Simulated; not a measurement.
Level of theory: DFT PBE, scalar-relativistic, plane waves, PAW, and for the lanthanide a 4f-in-core norm-conserving potential. Settings: cutoff 690 eV, Γ-centred meshes spaced at most about 0.3 Å⁻¹, and about 0.25 Å⁻¹ or finer for metals (2π included), Gaussian smearing. No spin polarisation.

All energies are static (0 K, no zero-point motion).

Question: Order these relaxed structures of Ho2Te3 by energy, lowest first, with the energy over the lowest of them.
A.

```
Ho Te
1.0
     7.40018    0.00000    0.00000
    -3.70009    6.40874    0.00000
     0.00000    0.00000    3.92161
Ho Te
2 3
Direct
  0.66667 0.33333 0.50000
  0.33333 0.66667 0.50000
  0.63982 0.00000 0.00000
  0.00000 0.63982 0.00000
  0.36018 0.36018 0.00000
```

B.

```
Ho Te
1.0
     4.21837    0.00000    0.00000
     0.00000    4.21837    0.00000
     0.00000    0.00000    8.74050
Ho Te
2 3
Direct
  0.50000 0.00000 0.26013
  0.00000 0.50000 0.73987
  0.00000 0.50000 0.36968
  0.50000 0.00000 0.63032
  0.50000 0.50000 0.00000
```

C.

```
Ho Te
1.0
     2.18136    1.25941   11.00632
    -2.18136    1.25941   11.00632
     0.00000   -2.51882   11.00632
Ho Te
2 3
Direct
  0.39397 0.39397 0.39397
  0.60603 0.60603 0.60603
  0.00000 0.00000 0.00000
  0.22506 0.22506 0.22506
  0.77494 0.77494 0.77494
```

Answer: B (0 meV/atom), C (15 meV/atom), A (93 meV/atom). Forms: B P-4m2; C tetradymite type, R-3m; A P-62m. Counting Te atoms around Ho (those within 1.25 times the shortest such distance or 1.15 times the sum of covalent radii, 1.27 where that leaves under three): B has Ho 7; C has Ho 6; A has Ho 6. Origin: A, invented, then shaken at random and relaxed again; B and C, invented. The lowest form computed isn't among them: it has space group Fddd (No. 70), 34.8 Å³/atom, is reached from a Materials Project cell and lies 48 meV/atom below the best shown.

For metals, differences of a few meV/atom aren't resolved. No dispersion correction is applied, so the spacing and binding between layers, chains or molecules are poorly described (R-3m), and this can change margins and order among such cells. Spin–orbit coupling, which can matter for Te, is left out. Cells relaxed within their symmetry can be saddle points. Some types were kept out of the candidates beforehand, so the set may lack a known form.

The lanthanide is trivalent by construction, without f bands, f moments or other valences.
